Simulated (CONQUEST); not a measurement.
## CuO under changes of volume

One of the cells (9.482 Å³/atom); the others are scaled copies at fixed shape and fractional positions:

```
CELL_PARAMETERS angstrom
2.99327 0.00000 0.00000
0.00000 2.99327 0.00000
0.00000 0.00000 4.23312
ATOMIC_POSITIONS crystal
Cu 0.43683 0.50070 0.52880
Cu 0.93683 0.00070 0.02880
O 0.06317 0.99930 0.47120
O 0.56317 0.49930 0.97120
```

The cell comes from a database or a generator and needn't be the stable form of this composition.

| Quantity | Value |
| --- | --- |
| Program | CONQUEST 1.3 |
| Functional | LDA |
| Potentials or basis | PseudoDojo NC LDA, DZP, grid of 32 × 32 × 48 points |
| k mesh | 9 × 9 × 6 |
| Occupations | fermi-dirac, width 0.05 eV |
| Spin | no spin polarisation |

```tsv
volume (Å³/atom)	energy over the lowest point (meV/atom)	pressure (GPa)	largest force (eV/Å)
8.913	36.28	17.6	1.351
9.103	19.12	12.3	1.167
9.292	7.41	7.6	1.008
9.482	?	?	?
9.671	0.00	-0.8	0.716
9.861	3.28	-4.5	0.585
10.051	10.81	-7.8	0.451
```

Q: What does the run at 9.482 Å³/atom give?

A: Energy over the lowest point 1.22 meV/atom; pressure 3.1 GPa; largest force 0.849 eV/Å.

Worked out: A Birch-Murnaghan fit of order 3 (a polynomial in V^(-2/3)) to the other rows has its minimum at 9.63 Å³/atom with B0 = V·E''(V) = 200 GPa (rough, since the energies scatter) at fixed shape and positions, which overstates the stiffness. It gives 1.27 meV/atom at 9.482 Å³/atom, against the run's 1.22, and -dE/dV = 3.1 GPa, against 3.1.

Energies are extrapolated to zero smearing.

Caveats: the basis of atomic orbitals isn't converged, which shifts pressures, moduli and gaps; the run has no spin polarisation; forces of over 1 eV/Å show positions far from the minimum, so gaps and moduli don't describe the material at rest (some runs).

Cost: 7 timed runs behind this (LDA equation of state) needed 74 to 79 s of wall time each (median 75 s), on one thread of AMD EPYC 9R45 (Zen 5). Launch command: `OMP_NUM_THREADS=1 Conquest`. The hosts were shared with other jobs, which can slow a run.
